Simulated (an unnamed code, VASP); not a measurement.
**Two plane-wave programs on CaF2**

```xyz
3
Lattice="0.0000 2.7313 2.8405 2.7313 0.0000 2.8405 2.7313 2.7313 0.0000" Properties=species:S:1:pos:R:3 pbc="T T T"
Ca    0.0000    0.0000    0.0000
F     1.3656    1.3656    1.4203
F     4.0969    4.0969    4.2607
```

Change from the starting cell: strain +0.000 along x and y, +0.040 along z, atoms carried along.

Alike in both runs: task single point; functional PBEsol; k mesh 8 × 8 × 8; occupations gaussian, width 0.05 eV; no spin polarisation.

```csv
,VASP,unnamed code
version,VASP 6.6.1,unnamed code
potentials or method,"VASP PAW PBE potentials, release 64 (Ca_sv, F)","scalar-relativistic, plane waves, PAW"
plane-wave cutoff (eV),520,420
valence electrons in the cell,24,24
```

The unnamed code gave:

* gap on the k mesh at the Fermi level (eV): 6.79
* least direct gap on the mesh (eV): 7.02
* pressure (GPa): -4.7
* largest component of the traceless stress (GPa): 2.96

Task: What did VASP give for the same quantities?

Result: gap on the k mesh at the Fermi level (eV): 6.76; least direct gap on the mesh (eV): 7.00; pressure (GPa): -4.5; largest component of the traceless stress (GPa): 2.93.

Caveats: the PAW data sets were made with another functional, which shifts forces and pressure a little (VASP). A k mesh can miss the band edges.

Run times:

|  | VASP | unnamed code |
| --- | --- | --- |
| wall time | not given | 2.3 s |
| run on | 1 core | 1 thread |
| processor | Intel Xeon Platinum 8488C (Sapphire Rapids) | not recorded |
| launch command | `mpirun -np 1 vasp_std > vasp.out` | `dft run input.yaml --threads 1 --pin off --max-ram 1228MiB --backend cpu --events-out ev --progress --plain --runs-dir out` |

Each run was timed once on a shared host, so it is rough. A run may also have computed things that aren't shown. The unnamed code was a development build. These times show the scale of the cost.
